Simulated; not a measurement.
Input and command of a calculation (plane waves; scalar-relativistic PAW potentials unless the input names others):

```yaml
crystal:
  lattice:
    - [2.051810528, 1.1846133606, 6.1050012867]
    - [-2.051810528, 1.1846133606, 6.1050012867]
    - [0.0, -2.3692267213, 6.1050012867]
  atoms:
    - { symbol: Ag, position: [0.0, 0.0, 0.0] }
    - { symbol: Bi, position: [0.5, 0.5, 0.5] }
    - { symbol: Se, position: [0.7378564419, 0.7378564419, 0.7378564419] }
    - { symbol: Se, position: [0.2621435581, 0.2621435581, 0.2621435581] }
basis:
  ecutwfc: 420
  ecutrho_ratio: 1
kpoints:
  mp_grid: { grid: [12, 12, 12] }
hamiltonian:
  xc: pbe
scf:
  occupations: { method: gaussian, width: 0.05 }
  max_iter: 100
output:
  forces: true
  eigenvalues: true
  stress: true
```

```bash
dft run input.yaml --threads 1 --pin off --max-ram 1331MiB --backend cpu --events-out ev --progress --plain --runs-dir out
```

Abridged log:
```
Basis set: ecut = 420 eV, 1707 PW (Γ), FFT grids on a1−a3, a2−a3, a3, exchange–correlation on 48×48×64 points (8 copies of the dense FFT grid, shifted against one another)
Bands: 40, of which v1, the nominal top of the filled ones, is band 33 counted from 1 (32 counted from 0)
Symmetry: 12 space group operations
k-points: 189 of 1728
SCF iter   1: F=—  HF=-30927.749734 eV  |F-HF|=—  |Δ(HF+E_count)|=         —  Δρ=1.51e-3  dr2=2.76e-3  ethr=1.77e-3  ⟨swp⟩=6.9  Hψ=28328  notcnv=0  defer=16
SCF iter   2: F=—  HF=-30927.751207 eV  |F-HF|=—  |Δ(HF+E_count)|=   1.47e-3  Δρ=7.85e-4  dr2=2.81e-4  ethr=4.18e-6  ⟨swp⟩=2.6  Hψ=14911  notcnv=0  defer=72
SCF iter   3: F=—  HF=-30927.751447 eV  |F-HF|=—  |Δ(HF+E_count)|=   2.40e-4  Δρ=3.66e-4  dr2=8.04e-5  ethr=4.26e-7  ⟨swp⟩=2.0  Hψ=13406  notcnv=0  defer=20
automatic band count: iteration 3 solves 39 bands in place of 40: the levels show a gap, and the empty bands left out lie too high to hold charge; the band table lists the bands solved (type scf.n_extra_bands for more)
SCF iter   4: F=—  HF=-30927.751399 eV  |F-HF|=—  |Δ(HF+E_count)|=   4.77e-5  Δρ=8.39e-5  dr2=4.67e-6  ethr=1.22e-7  ⟨swp⟩=2.0  Hψ=13409  notcnv=0  defer=20
SCF iter   5: F=—  HF=-30927.751401 eV  |F-HF|=—  |Δ(HF+E_count)|=   2.23e-6  Δρ=2.58e-5  dr2=4.02e-7  ethr=7.07e-9  ⟨swp⟩=2.0  Hψ=13409  notcnv=0  defer=20
SCF iter   6: F=-30927.751402 eV  HF=-30927.751402 eV  |F-HF|=2.04e-8  |Δ(HF+E_count)|=   3.35e-7  Δρ=8.30e-6  dr2=4.69e-8  ethr=1.52e-10  ⟨swp⟩=8.4  Hψ=33934  notcnv=0
SCF 1 converged in 6 iterations: F = -30927.751402 eV  dr2 = 4.69e-8
SCF converged after 6 iterations
Free energy (F): -30927.751402 eV
Harris-Foulkes:  -30927.751402 eV  (|F-HF|=2.04e-8)
Internal energy: -30927.751312 eV  (E = F + TS)
E sigma→0 (E₀):  -30927.751357 eV
Entropy (-TS):   -0.000090 eV (-0.022 meV/atom)
Fermi energy:    12.795006 eV
--- Forces (eV/Å), atoms counted from 1 ---
  atom   1  Ag     0.00000000     0.00000000     0.00000000
  atom   2  Bi     0.00000000     0.00000000     0.00000000
  atom   3  Se     0.00000000     0.00000000     0.95792097
  atom   4  Se     0.00000000     0.00000000    -0.95792097
--- Stress (GPa, compression-positive) ---
       21.103491       0.000000       0.000000
        0.000000      21.103491       0.000000
        0.000000       0.000000      21.343130
  P = ⅓ Tr σ = 21.1834 GPa (211.834 kbar)
```

Problem. What should be changed?

Solution. The fault is a density cutoff too low for products of the waves, which reach up to 4 times the waves' cutoff (basis.ecutrho_ratio: not typed → 1, the first being the value of the sound run). Setting it back cures it. The log, from which this was withheld above, says: «Warning: basis.ecutrho_ratio = 1 (ecutrho = 420 eV) is below the records' recommended 1680 eV» «settings of this run that can trade accuracy for cost: basis.ecutrho_ratio < 4. Do not mix this run's numbers with those of runs without the same settings; the input reference describes each key» The run converged all the same, with an energy at zero smearing 454 meV/atom below the reference's, pressure 21.18 GPa, largest force 0.958 eV/Å, no gap on the mesh, so convergence alone doesn't show that an input is right. A reference run from the same start on usual settings converged with pressure 9.01 GPa, largest force 0.738 eV/Å, no gap on the mesh.

Time and hardware: of two timed runs behind this (inputs of 4 atoms), the shorter needed 13 s of wall time and the longer 23 s, on one thread (processor not recorded). For example: PBE single point, 13 s. The program was a development build.
